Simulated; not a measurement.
# TaSe2 (R3m): equation of state

How stiff is TaSe2 in PBE, and what volume does it want? The cell is scaled to several volumes.

Everything below comes from runs of the program. Logs are shortened: lines on timing, memory, paths and dates and some standing lists are left out, and cuts for length are marked.

### 1 Starting point

It takes space group R3m (No. 160, trigonal). Conventional cell: a = 3.472 Å, b = 3.472 Å, c = 20.218 Å, α = 90.00°, β = 90.00°, γ = 120.00°. Around Ta (site symmetry 3m) lie 6 Se at 2.60 to 2.61 Å. Se (site symmetry 3m) has 3 Ta at 2.61 Å as nearest neighbours. Se (site symmetry 3m) is surrounded by 3 Ta at 2.60 Å.

Measurements of this composition are mostly on another form, of space group No. 194.

### 2 Single point, PBE, 22.04 Å³/atom (volume scaled by 0.94)

Contents of input.yaml:

```yaml
crystal:
  lattice:
    - [1.7004675056, 0.9817653721, 6.6016931884]
    - [-1.7004675056, 0.9817653721, 6.6016931884]
    - [0.0, -1.9635307442, 6.6016931884]
  atoms:
    - { symbol: Ta, position: [0.99993793, 0.99993793, 0.99993793] }
    - { symbol: Se, position: [0.58417106, 0.58417106, 0.58417106] }
    - { symbol: Se, position: [0.74889101, 0.74889101, 0.74889101] }
hamiltonian:
  xc: pbe
  pseudopotentials: { kind: paw }
kpoints:
  mp_grid: { grid: [9, 9, 9] }
scf:
  occupations: { method: fermi_dirac, width: 0.05 }
output:
  forces: true
  stress: true
  eigenvalues: true
```

Potentials or basis: built-in PAW.

Command:

```
$ dft run input.yaml --threads 2 --pin off --max-ram 5120MiB --backend cpu --events-out ev --progress --plain --runs-dir out
```

The log of the run:

```text
Warning: RAYON_NUM_THREADS=2 ignored (pool sized by the plan → 2); use --threads N
basis.fft_grid_basis auto: the FFT boxes are laid along the combinations [[1, 0, -1], [0, 1, -1], [0, 0, 1]] of the cell's own vectors, 3.401, 3.401 and 6.888 Å long. The dense box has 24×24×48 points. Along the cell's own vectors, as sized, it would have 48×48×48, 4.00 times as many. Of the 6 symmetry operations that the crystal satisfies within crystal.symmetry.tolerance (time reversal apart; of a slab, those that keep its plane) the dense box along the cell's own vectors carries 6, and the one as laid loses 4 of those. basis.fft_grid_basis: typed keeps the cell's own vectors: state it where this run's energies or levels are differenced outside the engine with another run's, or held beside a run that keeps those vectors.
Engine: dft, aarch64-unknown-linux-gnu
Pseudopotentials: kind: paw
Pseudopotential: Ta, paw, valence charge 13, recommended cutoff 420 eV (normal), Ta.paw
Pseudopotential: Se, paw, valence charge 16, recommended cutoff 420 eV (normal), Se.paw
Functional definition: PBE
  parameter kappa = 0.804
  parameter beta = 0.06672455060314922
  exchange = pbe_x(kappa = kappa, mu = beta*pi^2/3)
  correlation = pbe_c(beta = beta)
Crystal: 3 atoms, lattice volume = 66.128 Å³
Basis set: ecut = 420 eV, 1295 PW (Γ), FFT grids on a1−a3, a2−a3, a3, exchange–correlation on 48×48×96 points (8 copies of the dense FFT grid, shifted against one another)
Bands: 27, of which v1, the nominal top of the filled ones, is band 23 counted from 1 (22 counted from 0)
Symmetry: 6 space group operations
Space group: R3m (ITA 160), of the structure as read, at distance tolerance 4.0e-5 Å
k-points: 85 of 729 (time reversal used)
Non-local potential: Ta, projectors of the file, l = 0: 3, l = 1: 2, l = 2: 2, l = 3: 1
Non-local potential: Se, projectors of the file, l = 0: 2, l = 1: 2, l = 2: 3, l = 3: 1
PAW form: soft (Blöchl's): semilocal exchange-correlation on the pseudo side does not see the compensation charge
PAW one-centre angular grid: Ta, 590 points (default); XC on 64 Gauss nodes
PAW one-centre angular grid: Se, 590 points (default); XC on 64 Gauss nodes
Initial density: superposition of atomic densities (neutral atoms: chi_scale 0, normalization atom), corrected by the library's trained network
Initial wavefunctions: pseudopotential atomic-orbital guess
Functional: x = pbe(κ = 0.804, μ = 0.2195149727645171), c = pbe(β = 0.06672455060314922)
SCF iter   1: F=—  HF=-20872.757770 eV  |F-HF|=—  |Δ(HF+E_count)|=         —  Δρ=3.82e-3  dr2=1.09e-2  ethr=1.77e-3  ⟨swp⟩=5.9  Hψ=9311  notcnv=0
preconditioner: auto → LDOS  [metal: Δε(μ)=0.004 eV  Ē_g=8.630 eV  σ=0.050 eV  W_gap=0.02  n_scr=22 (ndim 8)  ℏωp=18.8 eV  f_vac=0.087  D(μ)=2.49/eV (n_scr^D=22)  β→1.0]
SCF iter   2: F=—  HF=-20872.762636 eV  |F-HF|=—  |Δ(HF+E_count)|=   4.87e-3  Δρ=1.12e-3  dr2=6.38e-4  ethr=2.43e-5  ⟨swp⟩=2.0  Hψ=4013  notcnv=0
SCF iter   3: F=—  HF=-20872.762678 eV  |F-HF|=—  |Δ(HF+E_count)|=   4.25e-5  Δρ=4.85e-4  dr2=4.31e-4  ethr=1.42e-6  ⟨swp⟩=2.0  Hψ=4138  notcnv=0
SCF iter   4: F=—  HF=-20872.762586 eV  |F-HF|=—  |Δ(HF+E_count)|=   9.23e-5  Δρ=1.57e-4  dr2=4.00e-5  ethr=9.59e-7  ⟨swp⟩=2.0  Hψ=4058  notcnv=0
SCF iter   5: F=—  HF=-20872.762582 eV  |F-HF|=—  |Δ(HF+E_count)|=   4.27e-6  Δρ=3.95e-5  dr2=1.67e-6  ethr=8.89e-8  ⟨swp⟩=2.0  Hψ=2675  notcnv=0
SCF iter   6: F=-20872.762581 eV  HF=-20872.762581 eV  |F-HF|=1.47e-8  |Δ(HF+E_count)|=   3.70e-7  Δρ=9.04e-6  dr2=7.28e-8  ethr=2.22e-10  ⟨swp⟩=3.6  Hψ=10657  notcnv=0
SCF 1 converged in 6 iterations: F = -20872.762581 eV  dr2 = 7.28e-8
SCF converged after 6 iterations
Free energy (F): -20872.762581 eV
Harris-Foulkes:  -20872.762581 eV  (|F-HF|=1.47e-8)
Internal energy: -20872.742295 eV  (E = F + TS)
E sigma→0 (E₀):  -20872.752438 eV
Entropy (-TS):   -0.020286 eV (-6.762 meV/atom)
Fermi energy:    11.016777 eV
--- Per-component energies (eV) ---
  E_band       = -877.106746
  E_kinetic    = 607.759390
  E_local      = -5901.330212  (includes V_loc(G=0)·N_el)
  E_nonlocal   = -1177.132198
  E_hartree    = 2835.835646
  E_xc         = -429.176561
  E_vxc        = -403.453895  (∫ρ·V_xc dr)
  E_paw        = -12219.040273  (= ΣΔE_a)
  E_vpaw       = 325.373119  (= ΣTr[D̂ρ^β])
  E_aug_tail   = -0.001030  (compensation charges beyond the density's cutoff)
  E_ewald      = -4589.657058
  E_smearing   = -0.020286  (= −TS)
  E_closure    = 0.000000  (closes the sum)
  Σ components = -20872.762581   (vs F -20872.762581, Δ=0.00e0)
--- Forces (eV/Å), atoms counted from 1 ---
  atom   1  Ta     0.00000000    -0.00000000    -0.00672017
  atom   2  Se    -0.00000000     0.00000000    -1.07063930
  atom   3  Se     0.00000000    -0.00000000     1.07732398
  max |Σ_I F_I| component: 3.55e-5 eV/Å
--- Stress (GPa, compression-positive) ---
        7.598657       0.000000       0.000000
        0.000000       7.598657      -0.000000
        0.000000      -0.000000       9.328033
  P = ⅓ Tr σ = 8.1751 GPa (81.751 kbar)
--- Band table (eV; the first three rows and the last of 85) ---
  k-point 0: bands = ["-56.8438", "-36.1401", "-36.1401", "-36.1359", "-36.1359", "-36.1169", "-36.1169", "-36.1131", "-36.1131", "-36.1065", "-36.1019", "-23.4044", "-23.2982", "-23.2982", "-3.3986", "-1.8080", "4.9217", "8.9492", "8.9492", "10.0864", "10.0864", "10.6086", "11.4145", "14.3756", "14.3756", "14.6824", "14.6824"]
  k-point 1: bands = ["-56.8426", "-36.1401", "-36.1398", "-36.1359", "-36.1355", "-36.1170", "-36.1169", "-36.1132", "-36.1131", "-36.1063", "-36.1017", "-23.3979", "-23.3282", "-23.3049", "-3.2293", "-1.7510", "5.1459", "8.3892", "9.1030", "9.4124", "9.7886", "10.7121", "11.4128", "14.0339", "14.3168", "14.5099", "14.7315"]
  k-point 2: bands = ["-56.8395", "-36.1401", "-36.1389", "-36.1358", "-36.1347", "-36.1172", "-36.1170", "-36.1135", "-36.1132", "-36.1059", "-36.1013", "-23.4033", "-23.3815", "-23.3220", "-2.7674", "-1.5961", "5.7189", "7.2740", "8.3338", "9.1903", "9.4933", "10.3682", "11.0551", "13.5825", "14.2453", "14.7283", "15.3815"]
  k-point 84: bands = ["-56.8426", "-36.1401", "-36.1398", "-36.1359", "-36.1355", "-36.1170", "-36.1170", "-36.1132", "-36.1131", "-36.1062", "-36.1018", "-23.3979", "-23.3282", "-23.3050", "-3.0739", "-2.0141", "5.9988", "8.3273", "8.3659", "9.0792", "9.8279", "9.9922", "11.9739", "14.2061", "14.3865", "14.4990", "14.8232"]
```

Wall time 6.4 s (2 threads of Arm Neoverse V1, shared host); peak memory 0.39 GiB.

What came out:

| Item | Value |
| --- | --- |
| Free energy | -20872.7626 eV |
| Pressure | 8.2 GPa |
| Largest force | 1.077 eV/Å |
| Band gap on the k mesh | none (metal or under the smearing width) |

Caveat: forces of over 1 eV/Å show positions far from the minimum, so gaps and moduli don't describe the material at rest.

### 3 Single point, PBE, 22.51 Å³/atom (volume scaled by 0.96)

Edit input.yaml of step 2 so:

```diff
@@ -2,5 +2,5 @@
   lattice:
-    - [1.7004675056, 0.9817653721, 6.6016931884]
-    - [-1.7004675056, 0.9817653721, 6.6016931884]
-    - [0.0, -1.9635307442, 6.6016931884]
+    - [1.7124430234, 0.9886794405, 6.6481855173]
+    - [-1.7124430234, 0.9886794405, 6.6481855173]
+    - [0.0, -1.9773588811, 6.6481855173]
   atoms:
```

Potentials or basis: built-in PAW.

Command:

```
$ dft run input.yaml --threads 2 --pin off --max-ram 5120MiB --backend cpu --events-out ev --progress --plain --runs-dir out
```

Wall time 6.5 s (2 threads of Arm Neoverse V1, shared host); peak memory 0.39 GiB.

It converged, with:

- Free energy: -20872.8222 eV
- Pressure: 5.4 GPa
- Largest force: 0.736 eV/Å
- Band gap on the k mesh: none (metal or under the smearing width)

### 4 Single point, PBE, 22.98 Å³/atom (volume scaled by 0.98)

Edit input.yaml of step 3 so:

```diff
@@ -2,5 +2,5 @@
   lattice:
-    - [1.7124430234, 0.9886794405, 6.6481855173]
-    - [-1.7124430234, 0.9886794405, 6.6481855173]
-    - [0.0, -1.9773588811, 6.6481855173]
+    - [1.7242533485, 0.9954981349, 6.6940365214]
+    - [-1.7242533485, 0.9954981349, 6.6940365214]
+    - [0.0, -1.9909962698, 6.6940365214]
   atoms:
@@ -20 +20,5 @@
   eigenvalues: true
+  write_density: true
+  write_potential: true
+  elf: true
+  volumetric_format: npy
```

Command:

```
$ dft run input.yaml --threads 2 --pin off --max-ram 5120MiB --backend cpu --events-out ev --progress --plain --runs-dir out
```

Wall time 12 s (2 threads of Arm Neoverse V1, shared host); peak memory 0.46 GiB.

The run converged. Its results:

```yaml
Free_energy: -20872.8591 eV
Pressure: 3.0 GPa
Largest_force: 0.420 eV/Å
Band_gap_on_the_k_mesh: none (metal or under the smearing width)
```

### 5 Single point, PBE, 23.45 Å³/atom

Edit input.yaml of step 4 so:

```diff
@@ -2,5 +2,5 @@
   lattice:
-    - [1.7242533485, 0.9954981349, 6.6940365214]
-    - [-1.7242533485, 0.9954981349, 6.6940365214]
-    - [0.0, -1.9909962698, 6.6940365214]
+    - [1.7359040624, 1.0022246777, 6.73926787]
+    - [-1.7359040624, 1.0022246777, 6.73926787]
+    - [0.0, -2.0044493554, 6.73926787]
   atoms:
@@ -20,5 +20 @@
   eigenvalues: true
-  write_density: true
-  write_potential: true
-  elf: true
-  volumetric_format: npy
```

Command:

```
$ dft run input.yaml --threads 2 --pin off --max-ram 5120MiB --backend cpu --events-out ev --progress --plain --runs-dir out
```

Run time: 6.6 s. Hardware: 2 threads of Arm Neoverse V1, shared host; peak memory 0.4 GiB.

The run converged. Its results:

| Item | Value |
| --- | --- |
| Free energy | -20872.8755 eV |
| Pressure | 0.8 GPa |
| Largest force | 0.127 eV/Å |
| Band gap on the k mesh | none (metal or under the smearing width) |

### 6 Single point, PBE, 23.92 Å³/atom (volume scaled by 1.02)

Edit input.yaml of step 5 so:

```diff
@@ -2,5 +2,5 @@
   lattice:
-    - [1.7359040624, 1.0022246777, 6.73926787]
-    - [-1.7359040624, 1.0022246777, 6.73926787]
-    - [0.0, -2.0044493554, 6.73926787]
+    - [1.7474004508, 1.0088621207, 6.7839000838]
+    - [-1.7474004508, 1.0088621207, 6.7839000838]
+    - [0.0, -2.0177242413, 6.7839000838]
   atoms:
```

Potentials or basis: built-in PAW.

Command:

```
$ dft run input.yaml --threads 2 --pin off --max-ram 5120MiB --backend cpu --events-out ev --progress --plain --runs-dir out
```

The log of the run:

```text
Warning: RAYON_NUM_THREADS=2 ignored (pool sized by the plan → 2); use --threads N
basis.fft_grid_basis auto: the FFT boxes are laid along the combinations [[1, 0, -1], [0, 1, -1], [0, 0, 1]] of the cell's own vectors, 3.495, 3.495 and 7.078 Å long. The dense box has 24×24×48 points. Along the cell's own vectors, as sized, it would have 48×48×48, 4.00 times as many. Of the 6 symmetry operations that the crystal satisfies within crystal.symmetry.tolerance (time reversal apart; of a slab, those that keep its plane) the dense box along the cell's own vectors carries 6, and the one as laid loses 4 of those. basis.fft_grid_basis: typed keeps the cell's own vectors: state it where this run's energies or levels are differenced outside the engine with another run's, or held beside a run that keeps those vectors.
[... 9 set-up lines as earlier in the session ...]
Crystal: 3 atoms, lattice volume = 71.755 Å³
Basis set: ecut = 420 eV, 1403 PW (Γ), FFT grids on a1−a3, a2−a3, a3, exchange–correlation on 48×48×96 points (8 copies of the dense FFT grid, shifted against one another)
Bands: 27, of which v1, the nominal top of the filled ones, is band 23 counted from 1 (22 counted from 0)
[... 1 set-up line as earlier in the session ...]
[... 30 lines left out ...]
  E_nonlocal   = -1177.517334
  E_hartree    = 2905.072261
  E_xc         = -426.772584
  E_vxc        = -400.257687  (∫ρ·V_xc dr)
  E_paw        = -12218.973456  (= ΣΔE_a)
  E_vpaw       = 325.100562  (= ΣTr[D̂ρ^β])
  E_aug_tail   = -0.001014  (compensation charges beyond the density's cutoff)
  E_ewald      = -4466.384729
  E_smearing   = -0.022207  (= −TS)
  E_closure    = 0.000000  (closes the sum)
  Σ components = -20872.873534   (vs F -20872.873534, Δ=0.00e0)
--- Forces (eV/Å), atoms counted from 1 ---
  atom   1  Ta     0.00000000    -0.00000000    -0.01055725
  atom   2  Se     0.00000000     0.00000000     0.15492627
  atom   3  Se     0.00000000    -0.00000000    -0.14442404
  max |Σ_I F_I| component: 5.50e-5 eV/Å
--- Stress (GPa, compression-positive) ---
       -1.481672       0.000000       0.000000
        0.000000      -1.481672       0.000000
        0.000000       0.000000      -0.647113
  P = ⅓ Tr σ = -1.2035 GPa (-12.035 kbar)
--- Band table (eV; the first three rows and the last of 85) ---
  k-point 0: bands = ["-58.3582", "-37.3450", "-37.3450", "-37.3409", "-37.3409", "-37.3236", "-37.3236", "-37.3199", "-37.3199", "-37.3141", "-37.3100", "-24.8288", "-24.7780", "-24.7780", "-4.1785", "-2.8462", "4.0905", "7.8712", "7.8712", "8.8704", "8.8704", "9.2995", "10.2453", "12.8715", "12.8715", "13.0675", "13.0675"]
  k-point 1: bands = ["-58.3574", "-37.3450", "-37.3448", "-37.3409", "-37.3407", "-37.3236", "-37.3236", "-37.3199", "-37.3199", "-37.3139", "-37.3099", "-24.8245", "-24.7990", "-24.7829", "-4.0326", "-2.7913", "4.2966", "7.3336", "8.0015", "8.2718", "8.6057", "9.3776", "10.2188", "12.5129", "12.8177", "12.9267", "13.1777"]
  k-point 2: bands = ["-58.3554", "-37.3450", "-37.3442", "-37.3409", "-37.3401", "-37.3238", "-37.3237", "-37.3201", "-37.3200", "-37.3136", "-37.3096", "-24.8517", "-24.8136", "-24.7951", "-3.6360", "-2.6432", "4.8322", "6.2558", "7.2859", "8.0679", "8.3296", "9.0638", "9.8702", "12.1862", "12.7064", "13.1787", "13.7493"]
  k-point 84: bands = ["-58.3574", "-37.3450", "-37.3448", "-37.3409", "-37.3407", "-37.3237", "-37.3236", "-37.3199", "-37.3199", "-37.3139", "-37.3100", "-24.8245", "-24.7990", "-24.7829", "-3.8999", "-3.0027", "5.0231", "7.3111", "7.3242", "7.9792", "8.6412", "8.7689", "10.6311", "12.6960", "12.8258", "12.9351", "13.2552"]
```

It took 7.3 s on 2 threads of Arm Neoverse V1, shared host; peak memory 0.4 GiB.

Results:

| Property | Result |
| --- | --- |
| Free energy | -20872.8735 eV |
| Pressure | -1.2 GPa |
| Largest force | 0.155 eV/Å |
| Band gap on the k mesh | none (metal or under the smearing width) |

### 7 Single point, PBE, 24.39 Å³/atom (volume scaled by 1.04)

Edit input.yaml of step 6 so:

```diff
@@ -2,5 +2,5 @@
   lattice:
-    - [1.7474004508, 1.0088621207, 6.7839000838]
-    - [-1.7474004508, 1.0088621207, 6.7839000838]
-    - [0.0, -2.0177242413, 6.7839000838]
+    - [1.758747525, 1.015413357, 6.8279526174]
+    - [-1.758747525, 1.015413357, 6.8279526174]
+    - [0.0, -2.0308267139, 6.8279526174]
   atoms:
```

Command:

```
$ dft run input.yaml --threads 2 --pin off --max-ram 5120MiB --backend cpu --events-out ev --progress --plain --runs-dir out
```

Run time: 7.3 s. Hardware: 2 threads of Arm Neoverse V1, shared host; peak memory 0.4 GiB.

Results (log left out):

* Free energy: -20872.8550 eV
* Pressure: -3.0 GPa
* Largest force: 0.407 eV/Å
* Band gap on the k mesh: none (metal or under the smearing width)

### 8 Single point, PBE, 24.86 Å³/atom (volume scaled by 1.06)

Edit input.yaml of step 7 so:

```diff
@@ -2,5 +2,5 @@
   lattice:
-    - [1.758747525, 1.015413357, 6.8279526174]
-    - [-1.758747525, 1.015413357, 6.8279526174]
-    - [0.0, -2.0308267139, 6.8279526174]
+    - [1.7699500405, 1.0218811323, 6.871443934]
+    - [-1.7699500405, 1.0218811323, 6.871443934]
+    - [0.0, -2.0437622647, 6.871443934]
   atoms:
```

Command:

```
$ dft run input.yaml --threads 2 --pin off --max-ram 5120MiB --backend cpu --events-out ev --progress --plain --runs-dir out
```

Run time: 7.3 s. Hardware: 2 threads of Arm Neoverse V1, shared host; peak memory 0.4 GiB.

Results (log left out):

- Free energy: -20872.8215 eV
- Pressure: -4.6 GPa
- Largest force: 0.641 eV/Å
- Band gap on the k mesh: none (metal or under the smearing width)

### 9 Equation of state, PBE

Potentials or basis: built-in PAW.

No new run: the results of the series are fitted here.

Results:

```
Equilibrium volume                        : 23.63 Å³/atom
Bulk modulus at fixed shape and positions : 101 GPa
Pressure derivative of the bulk modulus   : 4.3
```

Energy against volume, from the lowest point:
```tsv
volume (Å³/atom)	energy (meV/atom)
22.043	37.65
22.512	17.77
22.981	5.48
23.449	0.00
23.918	0.66
24.387	6.85
24.856	18.02
```

Caveat: the cell was scaled at fixed shape and fractional positions, which overstates the stiffness of a crystal with free parameters, most of all of layers and chains.
